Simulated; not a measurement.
# CdS (P6_3mc): a single-point run

Aim: a sound single-point run of CdS (P6_3mc). The structure is shown as the input types it.

Program: an electronic-structure code. Level of theory: DFT r2SCAN, scalar-relativistic, plane waves, PAW. These are calculated values, not measurements.

1 further run of the same task is left out (it didn't finish). Runs told in other sessions of the task aren't counted.

## (1) The system as given

The structure is hexagonal, space group P6_3mc (No. 186). Conventional cell: a = 4.165 Å, b = 4.165 Å, c = 6.763 Å, α = 90.00°, β = 90.00°, γ = 120.00°. Around Cd (site symmetry 3m) lie 4 S at 2.54 to 2.55 Å. S (site symmetry 3m) is surrounded by 4 Cd at 2.54 to 2.55 Å.

Structure file:

```cif
data_structure
_symmetry_space_group_name_H-M 'P 1'
_symmetry_Int_Tables_number 1
_cell_length_a 4.1649
_cell_length_b 4.1649
_cell_length_c 6.7633
_cell_angle_alpha 90.000
_cell_angle_beta 90.000
_cell_angle_gamma 120.000
_cell_volume 101.60
loop_
_atom_site_label
_atom_site_type_symbol
_atom_site_fract_x
_atom_site_fract_y
_atom_site_fract_z
_atom_site_occupancy
Cd1 Cd 0.33333 0.66667 0.00389 1
Cd2 Cd 0.66667 0.33333 0.50389 1
S1 S 0.33333 0.66667 0.38111 1
S2 S 0.66667 0.33333 0.88111 1
```

## (2) The calculation

Input file input.yaml:

```yaml
crystal:
  lattice:
    - [4.16494156448, -2.886759152116e-11, 0.0]
    - [-2.082470782215, 3.606945200132, 0.0]
    - [0.0, 0.0, 6.7632506666]
  atoms:
    - { symbol: Cd, position: [0.3333333333333, 0.6666666666667, 0.0038919289] }
    - { symbol: Cd, position: [0.6666666666667, 0.3333333333333, 0.5038919289] }
    - { symbol: S, position: [0.3333333333333, 0.6666666666667, 0.3811080711] }
    - { symbol: S, position: [0.6666666666667, 0.3333333333333, 0.8811080711] }
basis:
  ecutwfc: 500
  ecutrho_ratio: 4
kpoints:
  mp_grid: { grid: [6, 6, 4] }
hamiltonian:
  xc: r2scan
scf:
  occupations: { method: fixed }
  max_iter: 100
output:
  forces: true
  stress: true
```

Command:

```
$ dft run input.yaml --threads 4 --pin off --max-ram 7168MiB --backend cpu --events-out ev --progress --plain --runs-dir out
```

Q: Will this input give a usable result? If not, why, and what should change?

The run converged and reported no error. That alone doesn't make the input a sound one.

Fixed occupations are right only where a gap separates filled from empty bands at every k-point. This system has one (1.63 eV on the mesh), so they are sound here.

The occupations need no remedy; a run with other occupations serves as a check.

Time and hardware: of two timed runs behind this (inputs of 4 atoms), the shorter took 2.4 s of wall time and the longer 20 s, on 4 threads of Intel Xeon Platinum 8488C (Sapphire Rapids). For example: r2SCAN single point, 20 s. The hosts were shared, so the times are rough. The program was a development build.
